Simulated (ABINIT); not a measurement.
Write the native input for ABINIT 10.8.3 (patched build) that does the following.

```yaml
Task: band structure
Functional: HCTH407
Potentials_or_basis: JTH PAW PBE v2.0
Cutoff: 517 eV
k_mesh: 8 × 8 × 4
Occupations: fermi-dirac, width 0.05 eV
Spin: no spin polarisation
Fine-grid_cutoff: 1034.03 eV
Exchange_and_correlation_inside_the_PAW_spheres: full angular mesh (pawxcdev 0, this build's default; the released program takes 1)
```

HfTe2:

```
CELL_PARAMETERS angstrom
3.99240 0.00000 0.00000
-1.99620 3.45752 0.00000
0.00000 0.00000 7.03236
ATOMIC_POSITIONS crystal
Hf 0.00000 0.00000 0.00000
Te 0.66667 0.33333 0.75270
Te 0.33333 0.66667 0.24730
```

The cell is a database's computed one.

One way to write it, as run:

run.abi

```
# Datasets: ground state, then fixed potential
ndtset 2

# Pseudopotentials
pp_dirpath "./"
pseudos "Hf.GGA_PBE-JTH.xml, Te.GGA_PBE-JTH.xml"

# Structure
acell 3*1.0
rprim
     7.5445428678     0.0000000000     0.0000000000
    -3.7722714340     6.5337657835     0.0000000000
     0.0000000000     0.0000000000    13.2892395309
ntypat 2
znucl 72 52
natom 3
typat 1 2 2
xcart
     0.0000000000     0.0000000000     0.0000000000
     3.7722714342     2.1779219276    10.0028019569
    -0.0000000004     4.3558438559     3.2864375740

# Plane-wave basis
ecut 19.0
pawecutdg 38.0

# Exchange and correlation
ixc 27

# Bands and occupations
occopt 3
tsmear 0.05 eV

# SCF cycle
nstep 100

# Output
iomode 3
prtwf 0
prteig 0
prtebands 0
enunit 1
prtden1 1

# Dataset 1
kptopt1 1
ngkpt1 8 8 4
nshiftk1 1
shiftk1 0.0 0.0 0.0
nband1 16
tolvrs1 1.0e-9

# Dataset 2: bands along G-M-K-G-A-L-H-A
iscf2 -2
getden2 1
nband2 22
nbdbuf2 4
tolwfr2 1.0e-11
kptopt2 -7
ndivsm2 5
prteig2 1
prtvol2 -3
kptbounds2
     0.0000000000     0.0000000000     0.0000000000
     0.5000000000     0.0000000000     0.0000000000
     0.3333333333     0.3333333333     0.0000000000
     0.0000000000     0.0000000000     0.0000000000
     0.0000000000     0.0000000000     0.5000000000
     0.5000000000     0.0000000000     0.5000000000
     0.3333333333     0.3333333333     0.5000000000
     0.0000000000     0.0000000000     0.5000000000
```

Potentials or basis: JTH PAW PBE v2.0.

Run with:

```sh
$ abinit run.abi > log 2>&1
```

It gave:

* Pressure: 1.8 GPa
* Largest force: 0.157 eV/Å
* Band gap on the k mesh: none (metal or under the smearing width)
* Valence electrons inside the program's atomic spheres: Hf 9.37; Te 3.25

Caveat: the PAW data sets were made with another functional, which shifts forces and pressure a little; spin-orbit coupling is left out, which moves the levels of the heavy elements.

Wall time 2.2 min on 1 thread of Arm Neoverse V1, with other jobs on the host, peak memory 0.17 GiB.
